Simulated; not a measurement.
The system is MoSe2.

```
CELL_PARAMETERS angstrom
3.28800 0.00000 0.00000
-1.64400 2.84749 0.00000
0.00000 0.00000 12.90000
ATOMIC_POSITIONS crystal
Mo 0.66667 0.33333 0.75000
Mo 0.33333 0.66667 0.25000
Se 0.66667 0.33333 0.37500
Se 0.33333 0.66667 0.87500
Se 0.66667 0.33333 0.12500
Se 0.33333 0.66667 0.62500
```

- Program: an electronic-structure code
- Task: relaxation of cell and atoms
- Functional: RPBE
- Dispersion: D3(BJ)
- Potentials or basis: built-in PAW
- Cutoff: 420 eV (not typed: the program's choice for these potentials)
- k mesh: 9 × 9 × 2
- Occupations: fermi-dirac, width 0.05 eV
- Spin: no spin polarisation

At the start: volume 20.13 Å³/atom.

**Question.** Where does the relaxation end?

**Answer.** It ends after 8 steps and the volume is 15.80 Å³/atom (-21.5 %); space group P6_3/mmc (No. 194, to 0.05 Å).

Step by step:
```
step  energy change (eV)  largest force (eV/Å)  volume (Å³)
   1              0.0000                0.5060       120.78
   2             -0.9593                0.3061       108.56
   3             -1.3967                0.3284        98.00
   4             -1.4717                0.1810        93.01
   5             -1.4903                0.1186        95.18
   6             -1.4930                0.0012        94.76
   7             -1.4930                0.0001        94.79
   8             -1.4885                0.0001        94.79
```

Final structure:
```cif
data_structure
_symmetry_space_group_name_H-M 'P 1'
_symmetry_Int_Tables_number 1
_cell_length_a 3.0519
_cell_length_b 3.0519
_cell_length_c 11.7509
_cell_angle_alpha 90.000
_cell_angle_beta 90.000
_cell_angle_gamma 120.000
_cell_volume 94.79
loop_
_atom_site_label
_atom_site_type_symbol
_atom_site_fract_x
_atom_site_fract_y
_atom_site_fract_z
_atom_site_occupancy
Mo1 Mo 0.66667 0.33333 0.75000 1
Mo2 Mo 0.33333 0.66667 0.25000 1
Se1 Se 0.66667 0.33333 0.39582 1
Se2 Se 0.33333 0.66667 0.89582 1
Se3 Se 0.66667 0.33333 0.10418 1
Se4 Se 0.33333 0.66667 0.60418 1
```

Caveat: the volume moved by over 15 %; the plane-wave basis is chosen anew once the cell has moved, so the energies of steps on either side of that aren't comparable; the volume moved by -22 % from the deposited cell, more than functionals usually miss; the PAW data sets come from PBE, with cores solved anew for the run's functional, which leaves a small shift of forces and pressure.

Time and hardware: the RPBE+D3(BJ) cell relaxation behind this (6 atoms in its input) needed 90 s of wall time on 2 threads of Intel Xeon at 2.5 GHz (Skylake/Cascade Lake), with a peak memory of 0.52 GiB. Command: `dft run input.yaml --threads 2 --pin off --max-ram 5632MiB --backend cpu --events-out ev --progress --plain --runs-dir out`. The host was shared with other jobs. The program was a development build.
